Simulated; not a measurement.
**LiPb: pressure against volume**

How stiff is LiPb, and at what volume does the pressure vanish? The cell is scaled evenly, atoms carried along, and solved with LAPW, PAW and all-electron datasets made for the crystal.

Computed with an electronic-structure code (DFT r²SCAN, scalar-relativistic, unless a step's input says otherwise).

## Step 1: The system as given

Symmetry: Pm-3m, No. 221, cubic system. Conventional cell: a = 3.526 Å, b = 3.526 Å, c = 3.526 Å, α = 90.00°, β = 90.00°, γ = 90.00°. Li (site symmetry m-3m) is surrounded by 8 Pb at 3.05 Å. Pb (site symmetry m-3m) is surrounded by 8 Li at 3.05 Å.

Structure file:

```
Li Pb
1.0
     3.52626    0.00000    0.00000
     0.00000    3.52626    0.00000
     0.00000    0.00000    3.52626
Li Pb
1 1
Direct
  0.00000 0.00000 0.00000
  0.50000 0.50000 0.50000
```

Structure from a Materials Project entry, not relaxed further.

Atoms are numbered in the order of the input: Li1, Pb2.

## Step 2: Volume × 0.95, LAPW

The input, input.yaml:

```yaml
crystal:
  lattice:
    - [3.4664823062, 0.0, 0.0]
    - [0.0, 3.4664823062, 0.0]
    - [0.0, 0.0, 3.4664823062]
  atoms:
    - { symbol: Li, position: [0.0, 0.0, 0.0] }
    - { symbol: Pb, position: [0.5, 0.5, 0.5] }
kpoints:
  mp_grid: { grid: [12, 12, 12] }
scf:
  occupations: { method: fermi_dirac, width: 0.05 }
hamiltonian:
  xc: r2scan
  pseudopotentials: { kind: all_electron, lapw: { basis_error: 0.00025 } }
output:
  forces: true
  stress: true
  eigenvalues: true
```

Launch:

```
$ dft run input.yaml --threads 1 --pin off --max-ram 2048MiB --backend cpu --events-out ev --progress --plain --runs-dir out
```

What it wrote, cut to the lines that bear on the results:

```text
LAPW: plane waves up to 6.955 Å⁻¹, error target 2.5e-4 eV per atom; small_component_spin mean_spin; Li in spheres of 1.269 Å, 3 of its electrons in bands, Dirac shells []; Pb in spheres of 1.733 Å, 36 of its electrons in bands, Dirac shells []
[...]
Pseudopotentials: kind: all_electron
Pseudopotential: Li, LAPW, valence charge 3, Koelling and Harmon's equation, gaussian nucleus
Pseudopotential: Pb, LAPW, valence charge 36, Koelling and Harmon's equation, gaussian nucleus
Functional definition: r2SCAN
[...]
Crystal: 2 atoms, lattice volume = 41.655 Å³
Basis set: ecut = 184.30513787767782 eV, 251 PW (Γ), exchange–correlation at level 3
Bands: 24, of which v1, the nominal top of the filled ones, is band 20 counted from 1 (19 counted from 0)
Symmetry: 48 space group operations
Space group: Pm-3m (ITA 221), of the structure as read, at distance tolerance 3.5e-5 Å
k-points: 84 of 1728
[...]
SCF iter   1: F=—  HF=-568340.025317 eV  |F-HF|=—  |Δ(HF+E_count)|=         —  Δρ=3.45e-3  dr2=3.54e-3  dr2_τ=8.25e-1  ethr=9.06e-6  ⟨swp⟩=4.0  Hψ=13950  notcnv=0
[...]
the basis was enlarged: its passes take 2.3 MiB over the memory plan, 1 of 1 planned eigensolver slots
[...]
SCF iter   9: F=-568340.029757 eV  HF=-568340.029757 eV  |F-HF|=9.08e-9  |Δ(HF+E_count)|=   6.80e-8  Δρ=4.26e-6  dr2=7.32e-9  dr2_τ=6.13e-8  ethr=2.23e-10  ⟨swp⟩=2.9  Hψ=6004  notcnv=0
[...]
SCF converged after 9 iterations
Free energy (F): -568340.029757 eV
[...]
E sigma→0 (E₀):  -568340.026765 eV
Entropy (-TS):   -0.005985 eV (-2.992 meV/atom)
Fermi energy:    12.391003 eV
[...]
--- Forces (eV/Å), atoms counted from 1 ---
  atom   1  Li     0.00000000     0.00000000     0.00000000
  atom   2  Pb    -0.00000000     0.00000000     0.00000000
[...]
--- Stress (GPa, compression-positive) ---
        2.756937       0.000000       0.000000
        0.000000       2.756937       0.000000
        0.000000       0.000000       2.756937
  P = ⅓ Tr σ = 2.7569 GPa (27.569 kbar)
--- Band table (eV; the first three rows and the last of 84) ---
  k-point 0: bands = ["-129.9574", "-117.6670", "-117.6651", "-117.6651", "-117.6651", "-117.6636", "-117.6636", "-117.6636", "-71.1383", "-71.1383", "-71.1383", "-36.0611", "-5.3020", "-5.3020", "-4.9788", "-4.9788", "-4.9788", "0.9036", "14.8430", "14.8430", "14.8430", "19.1383", [...]
[...]
```

It took 16 s on 1 thread of Arm Neoverse V2, shared host; peak memory 0.46 GiB.

In short: pressure 2.76 GPa; no gap.

## Step 3: Volume × 0.95, PAW

input.yaml: that of step 2 with these lines changed.

```diff
@@ -14,3 +14,3 @@
   xc: r2scan
-  pseudopotentials: { kind: all_electron, lapw: { basis_error: 0.00025 } }
+  pseudopotentials: { kind: paw }
 output:
@@ -19 +19,6 @@
   eigenvalues: true
+  efg: { contact_densities: true }
+  write_density: true
+  write_potential: true
+  elf: true
+  volumetric_format: npy
```

Launch:

```
$ dft run input.yaml --threads 1 --pin off --max-ram 2048MiB --backend cpu --events-out ev --progress --plain --runs-dir out
```

What it wrote, cut to the lines that bear on the results:

```text
Pb: output.efg is read without spin–orbit coupling, which moves field gradients at and beside such atoms by some per cent and up to a factor of two; PAW files take it under magnetization.noncollinear and magnetization.spin_orbit
[...]
Pseudopotentials: kind: paw
Pseudopotential: Li, paw, valence charge 3, recommended cutoff 500 eV (meta_gga)
Pseudopotential: Pb, paw, valence charge 14, recommended cutoff 500 eV (meta_gga)
[... 1 set-up line as earlier in the session ...]
[...]
Crystal: 2 atoms, lattice volume = 41.655 Å³
Basis set: ecut = 500 eV, 1021 PW (Γ), exchange–correlation on 108×108×108 points (64 copies of the dense FFT grid, shifted against one another)
Bands: 13, of which v1, the nominal top of the filled ones, is band 9 counted from 1 (8 counted from 0)
[... 2 set-up lines as earlier in the session ...]
k-points: 84 of 1728
[...]
--- Forces (eV/Å), atoms counted from 1 ---
  atom   1  Li    -0.00000000     0.00000000     0.00000000
  atom   2  Pb     0.00000000     0.00000000    -0.00000000
[...]
--- Stress (GPa, compression-positive) ---
        2.745561      -0.000000       0.000000
       -0.000000       2.745561       0.000000
        0.000000       0.000000       2.745561
  P = ⅓ Tr σ = 2.7456 GPa (27.456 kbar)
--- PAW observables at the nuclei: V_zz in 10²¹ V/m², potentials from the cell's mean, atoms counted from 1 ---
  atom   1  Li V_zz =    -0.000000   η = 0.0000   by run symmetry: forbidden
            electrostatic potential = -172.783887 V   contact ρ = 94.078860 e/Å³
  atom   2  Pb V_zz =    +0.000000   η = 0.0000   by run symmetry: forbidden
            electrostatic potential = -17479.644981 V   contact ρ = 16525210.439535 e/Å³
--- Band table (eV; the first three rows and the last of 84) ---
  k-point 0: bands = ["-39.4248", "-8.6806", "-8.6806", "-8.3574", "-8.3574", "-8.3574", "-2.4762", "11.4661", "11.4661", "11.4661", "15.7647", "15.9148", "15.9148"]
[...]
```

Run time: 9.5 s. Hardware: 1 thread of Arm Neoverse V2, shared host; peak memory 0.45 GiB.

In short: pressure 2.75 GPa; no gap.

## Step 4: Volume × 0.95, crystal datasets

input.yaml: that of step 3 with these lines changed.

```diff
@@ -14,3 +14,3 @@
   xc: r2scan
-  pseudopotentials: { kind: paw }
+  pseudopotentials: { kind: all_electron, datasets: crystal }
 output:
@@ -20,5 +20 @@
   efg: { contact_densities: true }
-  write_density: true
-  write_potential: true
-  elf: true
-  volumetric_format: npy
```

Launch:

```
$ dft run input.yaml --threads 1 --pin off --max-ram 2048MiB --backend cpu --events-out ev --progress --plain --runs-dir out
```

What it wrote, cut to the lines that bear on the results:

```text
[...]
band count auto-derived: 14 (N_el = 15.0; filled up to band 8; 12 by the electrons, moments and atoms)
Pb: output.efg is read without spin–orbit coupling, which moves field gradients at and beside such atoms by some per cent and up to a factor of two; PAW files take it under magnetization.noncollinear and magnetization.spin_orbit
[...]
[... 1 set-up line as earlier in the session ...]
Pseudopotential: Li, paw, valence charge 1, recommended cutoff 260 eV (normal), Koelling and Harmon's equation, gaussian nucleus
Pseudopotential: Pb, paw, valence charge 14, recommended cutoff 260 eV (normal), Koelling and Harmon's equation, gaussian nucleus
[... 1 set-up line as earlier in the session ...]
[...]
Crystal: 2 atoms, lattice volume = 41.655 Å³
Basis set: ecut = 260 eV, 389 PW (Γ), exchange–correlation on 75×75×75 points (27 copies of the dense FFT grid, shifted against one another)
[...]
--- Forces (eV/Å), atoms counted from 1 ---
  atom   1  Li    -0.00000000    -0.00000000    -0.00000000
  atom   2  Pb    -0.00000000     0.00000000     0.00000000
[...]
--- Stress (GPa, compression-positive) ---
        2.759856       0.000000       0.000000
        0.000000       2.759856       0.000000
        0.000000       0.000000       2.759856
  P = ⅓ Tr σ = 2.7599 GPa (27.599 kbar)
--- PAW observables at the nuclei: V_zz in 10²¹ V/m², potentials from the cell's mean, atoms counted from 1 ---
  atom   1  Li V_zz =    -0.000000   η = 0.0000   by run symmetry: forbidden
            electrostatic potential = -172.611526 V   contact ρ = 94.082385 e/Å³
  atom   2  Pb V_zz =    +0.000000   η = 0.0000   by run symmetry: forbidden
            electrostatic potential = -17478.768083 V   contact ρ = 16485667.512166 e/Å³
--- Band table (eV; the first three rows and the last of 84) ---
  k-point 0: bands = ["-5.3022", "-5.3022", "-4.9788", "-4.9788", "-4.9788", "0.9036", "14.8430", "14.8430", "14.8430", "19.1379", "19.2898", "19.2898"]
[...]
```

Wall time 12 s (1 thread of Arm Neoverse V2, shared host); peak memory 0.51 GiB.

Result: pressure 2.76 GPa; no gap.

## Step 5: Volume × 0.975, LAPW

The input, input.yaml:

```yaml
crystal:
  lattice:
    - [3.4966271437, 0.0, 0.0]
    - [0.0, 3.4966271437, 0.0]
    - [0.0, 0.0, 3.4966271437]
  atoms:
    - { symbol: Li, position: [0.0, 0.0, 0.0] }
    - { symbol: Pb, position: [0.5, 0.5, 0.5] }
kpoints:
  mp_grid: { grid: [12, 12, 12] }
scf:
  occupations: { method: fermi_dirac, width: 0.05 }
hamiltonian:
  xc: r2scan
  pseudopotentials: { kind: all_electron, lapw: { basis_error: 0.00025 } }
output:
  forces: true
  stress: true
  eigenvalues: true
```

Launch:

```
$ dft run input.yaml --threads 1 --pin off --max-ram 2048MiB --backend cpu --events-out ev --progress --plain --runs-dir out
```

What it wrote, cut to the lines that bear on the results:

```text
LAPW: plane waves up to 6.880 Å⁻¹, error target 2.5e-4 eV per atom; small_component_spin mean_spin; Li in spheres of 1.280 Å, 3 of its electrons in bands, Dirac shells []; Pb in spheres of 1.748 Å, 36 of its electrons in bands, Dirac shells []
[...]
[... 4 set-up lines as earlier in the session ...]
[...]
Crystal: 2 atoms, lattice volume = 42.751 Å³
Basis set: ecut = 180.34934080093427 eV, 251 PW (Γ), exchange–correlation at level 3
Bands: 24, of which v1, the nominal top of the filled ones, is band 20 counted from 1 (19 counted from 0)
[... 2 set-up lines as earlier in the session ...]
k-points: 84 of 1728
[...]
the basis was enlarged: its passes take 2.3 MiB over the memory plan, 1 of 1 planned eigensolver slots
[...]
SCF iter   9: F=-568340.044590 eV  HF=-568340.044590 eV  |F-HF|=9.43e-9  |Δ(HF+E_count)|=   5.76e-8  Δρ=4.30e-6  dr2=7.85e-9  dr2_τ=6.27e-8  ethr=2.34e-10  ⟨swp⟩=2.9  Hψ=6006  notcnv=0
[...]
SCF converged after 9 iterations
Free energy (F): -568340.044590 eV
[...]
E sigma→0 (E₀):  -568340.041676 eV
Entropy (-TS):   -0.005829 eV (-2.914 meV/atom)
Fermi energy:    11.974518 eV
[...]
--- Forces (eV/Å), atoms counted from 1 ---
  atom   1  Li    -0.00000000    -0.00000000     0.00000000
  atom   2  Pb     0.00000000     0.00000000     0.00000000
[...]
--- Stress (GPa, compression-positive) ---
        1.602862       0.000000       0.000000
        0.000000       1.602862       0.000000
        0.000000       0.000000       1.602862
  P = ⅓ Tr σ = 1.6029 GPa (16.029 kbar)
--- Band table (eV; the first three rows and the last of 84) ---
[... band rows left out ...]
[...]
```

Run time: 16 s. Hardware: 1 thread of Arm Neoverse V2, shared host; peak memory 0.45 GiB.

Result: pressure 1.60 GPa; no gap.

## Step 6: Volume × 0.975, PAW

input.yaml: that of step 5 with these lines changed.

```diff
@@ -14,3 +14,3 @@
   xc: r2scan
-  pseudopotentials: { kind: all_electron, lapw: { basis_error: 0.00025 } }
+  pseudopotentials: { kind: paw }
 output:
@@ -19 +19,2 @@
   eigenvalues: true
+  efg: { contact_densities: true }
```

Launch:

```
$ dft run input.yaml --threads 1 --pin off --max-ram 2048MiB --backend cpu --events-out ev --progress --plain --runs-dir out
```

What it wrote, cut to the lines that bear on the results:

```text
Pb: output.efg is read without spin–orbit coupling, which moves field gradients at and beside such atoms by some per cent and up to a factor of two; PAW files take it under magnetization.noncollinear and magnetization.spin_orbit
[...]
[... 4 set-up lines as earlier in the session ...]
[...]
Crystal: 2 atoms, lattice volume = 42.751 Å³
Basis set: ecut = 500 eV, 1045 PW (Γ), exchange–correlation on 108×108×108 points (64 copies of the dense FFT grid, shifted against one another)
Bands: 13, of which v1, the nominal top of the filled ones, is band 9 counted from 1 (8 counted from 0)
[... 2 set-up lines as earlier in the session ...]
k-points: 84 of 1728
[...]
--- Forces (eV/Å), atoms counted from 1 ---
  atom   1  Li    -0.00000000    -0.00000000    -0.00000000
  atom   2  Pb     0.00000000     0.00000000    -0.00000000
[...]
--- Stress (GPa, compression-positive) ---
        1.592789      -0.000000       0.000000
       -0.000000       1.592789       0.000000
        0.000000       0.000000       1.592789
  P = ⅓ Tr σ = 1.5928 GPa (15.928 kbar)
--- PAW observables at the nuclei: V_zz in 10²¹ V/m², potentials from the cell's mean, atoms counted from 1 ---
  atom   1  Li V_zz =    +0.000000   η = 0.0000   by run symmetry: forbidden
            electrostatic potential = -172.355914 V   contact ρ = 94.067520 e/Å³
  atom   2  Pb V_zz =    -0.000000   η = 0.0000   by run symmetry: forbidden
            electrostatic potential = -17479.243619 V   contact ρ = 16525214.876567 e/Å³
--- Band table (eV; the first three rows and the last of 84) ---
  k-point 0: bands = ["-39.7534", "-8.9629", "-8.9629", "-8.6650", "-8.6650", "-8.6650", "-2.6481", "11.1140", "11.1140", "11.1140", "15.1816", "15.5178", "15.5178"]
[...]
```

Wall time 7.5 s (1 thread of Arm Neoverse V2, shared host); peak memory 0.45 GiB.

In short: pressure 1.59 GPa; no gap.

(Continued in part 2 of 2.)
